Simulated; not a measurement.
Input deck for the program, then the block of the output on the nuclei.

The cell is a computed structure from the Materials Project (it need not be an observed phase), atoms as given.

```yaml
crystal:
  lattice:
    - [4.9307837218, 0.0, 0.0]
    - [0.0, 8.17971366, 0.0]
    - [-2.3780493166, 0.0, 4.4040313598]
  atoms:
    - { symbol: Si, position: [0.58146214, 0.9377826, 0.34949101] }
    - { symbol: Si, position: [0.74575334, 0.56365971, 0.3062191] }
    - { symbol: Si, position: [0.41853786, 0.4377826, 0.65050899] }
    - { symbol: Si, position: [0.25424666, 0.06365971, 0.6937809] }
    - { symbol: O, position: [0.45117988, 0.94626616, 0.59021594] }
    - { symbol: O, position: [0.65077594, 0.75068899, 0.3094447] }
    - { symbol: O, position: [0.10910545, 0.54541515, 0.53409971] }
    - { symbol: O, position: [0.67750332, 0.51128639, 0.96943849] }
    - { symbol: O, position: [0.54882012, 0.44626616, 0.40978406] }
    - { symbol: O, position: [0.34922406, 0.25068899, 0.6905553] }
    - { symbol: O, position: [0.89089455, 0.04541515, 0.46590029] }
    - { symbol: O, position: [0.32249668, 0.01128639, 0.03056151] }
kpoints:
  mp_grid: { grid: [5, 3, 5] }
scf:
  occupations: { method: fermi_dirac, width: 0.02 }
hamiltonian:
  xc: pbe
  pseudopotentials: { kind: paw, frozen_core: stored }
output:
  forces: true
  stress: true
  populations: true
  efg: { quadrupole_moments_barn: { O: -0.02558 } }
```

```sh
dft run input.yaml --threads 1 --pin off --max-ram 3072MiB --backend cpu --events-out ev --progress --plain --runs-dir out
```

Of the output, the block on the nuclei alone is shown; the set-up, the SCF iterations, energies, forces and stress are cut. One atom of each set with nearly equal values is shown.

```
--- PAW observables at the nuclei: V_zz in 10²¹ V/m², potentials from the cell's mean, atoms counted from 1 ---
  atom   1  Si V_zz =    +0.373060   η = 0.5191   by run symmetry: allowed
            electrostatic potential = -1353.399602 V   contact ρ = none
  atom   2  Si V_zz =    +0.348781   η = 0.1804   by run symmetry: allowed
            electrostatic potential = -1353.400623 V   contact ρ = none
  atom   5  O  V_zz =    +9.340289   η = 0.2256   by run symmetry: allowed   C_q = -5.7772 MHz
            electrostatic potential = -617.766162 V   contact ρ = none
  atom   6  O  V_zz =   +10.495657   η = 0.0292   by run symmetry: allowed   C_q = -6.4918 MHz
            electrostatic potential = -617.691784 V   contact ρ = none
  atom   7  O  V_zz =    +9.709068   η = 0.1490   by run symmetry: allowed   C_q = -6.0053 MHz
            electrostatic potential = -617.746997 V   contact ρ = none
  atom   8  O  V_zz =    +9.484775   η = 0.2015   by run symmetry: allowed   C_q = -5.8665 MHz
            electrostatic potential = -617.735599 V   contact ρ = none
```

Hardware: 1 thread of AMD EPYC 9R14 (Zen 4) (x86_64; 16 cores open to the job, memory cap 3.0 GiB, no GPU), a shared host with a load of 0.2 a core. Wall time 13 s, CPU time 13 s, peak memory 0.5 GiB.

At this cell the principal stresses reach 5 GPa in size with PBE, which can matter for small gradients. The largest force is 0.3 eV/Å, so the atoms aren't at the calculated equilibrium and relaxing them would move these values.
